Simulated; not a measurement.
## Ge: relaxation of cell and atoms with PBEsol

The system is Ge.

```
Ge
1.0
     0.00000    2.88574    5.11566
     2.63050    0.00000    5.11566
     2.63050    2.88574    0.00000
Ge
4
Direct
  0.72649 0.27351 0.72649
  0.27351 0.72649 0.27351
  0.21813 0.21813 0.78187
  0.78187 0.78187 0.21813
```

This isn't the form of Ge at room conditions, which is diamond.

* Program: an electronic-structure code
* Task: relaxation of cell and atoms
* Functional: PBEsol
* Potentials or basis: built-in PAW
* Cutoff: 420 eV (not typed: the program's choice for these potentials)
* k mesh: 7 × 7 × 7
* Occupations: fermi-dirac, width 0.05 eV
* Spin: no spin polarisation
* Target pressure: 20 GPa
* Target pressure (GPa): 20

```
Relaxed volume                                         : 15.45 Å³/atom
Relaxed cell                                           : a = 5.369 Å, b = 5.265 Å, c = 3.653 Å, α = 71.45°, β = 68.38°, γ = 40.17°
Space group after relaxing (to 0.05 Å)                 : Fmmm (No. 69)
Energy change on relaxing (the enthalpy is what falls) : +141.8 meV/atom
Ionic steps                                            : 9
Pressure after relaxing                                : 20.0 GPa
Largest force after relaxing                           : 0.009 eV/Å
Band gap on the k mesh                                 : none (metal or under the smearing width)
```

Forces on the atoms (eV/Å):
```
Ge   0.000 -0.009  0.000
Ge   0.000  0.009  0.000
Ge   0.000  0.000 -0.001
Ge   0.000  0.000  0.001
```

The path:
| step | energy change (eV) | largest force (eV/Å) | volume (Å³) |
| --- | --- | --- | --- |
| 1 | 0.0000 | 0.0429 | 77.67 |
| 2 | 0.1071 | 0.1537 | 67.44 |
| 3 | 0.7645 | 0.1812 | 60.46 |
| 4 | 0.5535 | 0.0216 | 61.98 |
| 5 | 0.5727 | 0.0196 | 61.79 |
| 6 | 0.5727 | 0.0305 | 61.75 |
| 7 | 0.5668 | 0.0223 | 61.79 |
| 8 | 0.5635 | 0.0094 | 61.81 |
| 9 | 0.5673 | 0.0094 | 61.81 |

Final structure:
```
Ge
1.0
     0.00000    2.68841    4.64729
     2.47370    0.00000    4.64729
     2.47370    2.68841    0.00000
Ge
4
Direct
  0.73337 0.26663 0.73337
  0.26663 0.73337 0.26663
  0.23206 0.23206 0.76794
  0.76794 0.76794 0.23206
```

Levels at points of the mesh, in eV from the Fermi level:
| k point | band 25 | band 26 | band 27 | band 28 | band 29 | band 30 | band 31 | band 32 |
| --- | --- | --- | --- | --- | --- | --- | --- | --- |
| (0.00, 0.00, 0.00) | -2.98 | -2.80 | -2.78 | -2.43 | -2.31 | 2.80 | 3.08 | 4.70 |

Run time: 64 s on 2 threads of Arm Neoverse V1 (shared host), peak memory 0.44 GiB.

Caveat: the volume moved by over 15 %; the plane-wave basis is chosen anew once the cell has moved, so the energies of steps on either side of that aren't comparable; the PAW data sets come from PBE, with cores solved anew for the run's functional, which leaves a small shift of forces and pressure.
